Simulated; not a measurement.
# Bi2Pt: from λ and ω_log to T_c, calculated with an electronic-structure code

Space group C2/m (No. 12), 3 atoms in the cell of the first input below: a = 4.081 Å, b = 4.081 Å, c = 5.508 Å, α = 89.96°, β = 89.96°, γ = 59.93°.

The structure comes from the Materials Project database of computed cells (whether it is a measured phase wasn't checked), relaxed without spin–orbit coupling to zero pressure (pressure 0.0 GPa with this functional, without spin–orbit coupling). Functional: PBEsol.

Input:

```yaml
crystal:
  lattice:
    - [3.5347649806, -2.03832382, 0.0616927329]
    - [3.5347649806, 2.03832382, 0.0616927329]
    - [-0.0919086882, 0.0, 5.5068663735]
  atoms:
    - { symbol: Bi, position: [0.3332949267, 0.3332949267, 0.7390235327] }
    - { symbol: Bi, position: [0.6667050733, 0.6667050733, 0.2609764673] }
    - { symbol: Pt, position: [0.0, 0.0, 0.0] }
basis:
  ecutwfc: 420
  ecutrho_ratio: 4
kpoints:
  mp_grid: { grid: [10, 10, 6] }
hamiltonian:
  xc: pbesol
scf:
  occupations: { method: methfessel_paxton, width: 0.2 }
output: {}
phonons:
  supercell: [2, 2, 2]
  qpath:
    path:
      - [[0.0, 0.0, 0.0], [0.33310617, -0.33310617, 0.0]]
      - [[0.66689383, 0.33310617, 0.0], [0.5, 0.5, 0.0], [0.0, 0.0, 0.0], [0.5, 0.5, 0.5], [0.66697524, 0.33302476, 0.5]]
      - [[0.33302476, -0.33302476, 0.5], [0.0, 0.0, 0.5], [0.0, 0.0, 0.0]]
      - [[0.5, 0.0, 0.5], [0.0, 0.0, 0.0], [0.5, 0.0, 0.0]]
    npoints: 6
  electrical_resistivity: { mesh: [20, 20, 12], temperatures: [50, 100, 200, 300, 500] }
  superconductivity: { mesh: [20, 20, 12], eliashberg_equations: false }
```

```bash
dft run input.yaml --threads 8 --pin off --max-ram 15360MiB --backend cpu --events-out ev --progress --plain --runs-dir out
```

Time: 14 min on 8 threads of Arm Neoverse V2, with other jobs on the host, peak memory 8.4 GiB.

On the finest mesh λ = 0.9396, ω_log = 5.604 meV, N(E_F) = 0.922 states per eV, spin and cell. λ by mesh: 20×20×12 0.940, 10×10×6 0.900, 5×5×3 0.841.

What T_c does McMillan's formula in the Allen–Dynes form give for μ* = 0.10?

T_c = (ω_log/1.2) exp[−1.04(1+λ)/(λ − μ*(1+0.62λ))] = (65.03 K/1.2) × exp(−2.0172/0.7813) = 4.10 K. λ still moved by 4 % between the two finest meshes, so T_c isn't settled to the digits shown. By mesh, finest first, the same formula gives 4.10, 3.84, 3.48 K.

```csv
μ*,McMillan (K),Allen–Dynes with strong-coupling factors (K)
0.08,4.53,4.87
0.10,4.10,4.37
0.12,3.68,3.90
0.13,3.47,3.67
0.14,3.27,3.44
0.16,2.87,3.01
0.20,2.13,2.22
```

Caveats: no spin-orbit coupling, which matters for these elements; small supercell, couplings not converged in it; with so small a supercell and a typed μ*, T_c can miss a measured one by a factor of two or more; λ is not converged in the mesh, and T_c depends on it steeply.

The numbers describe a phonon-mediated superconductor of intermediate to fairly strong coupling, with T_c held down by a low phonon energy scale. Heavy Bi and Pt atoms give an ω_log of only 5.604 meV. Soft modes enhance λ but also shrink the prefactor of T_c, so a λ of 0.9396 yields only a few kelvin. With a modest N(E_F), the coupling probably owes more to lattice softness than to a high density of states. Raising μ* from 0.08 to 0.20 more than halves the McMillan T_c, a far larger effect than the strong-coupling factors have at any μ* listed.

The known trigonal layered PtBi2 superconducts in the bulk only well below these temperatures. Its Bi layers are distorted in a tripled cell, whereas the cell here is close to the undistorted parent, which probably leaves modes too soft and λ too large. The 2×2×2 supercell is not commensurate with that tripling, so the calculation doesn't directly test whether the parent lattice is stable against it.
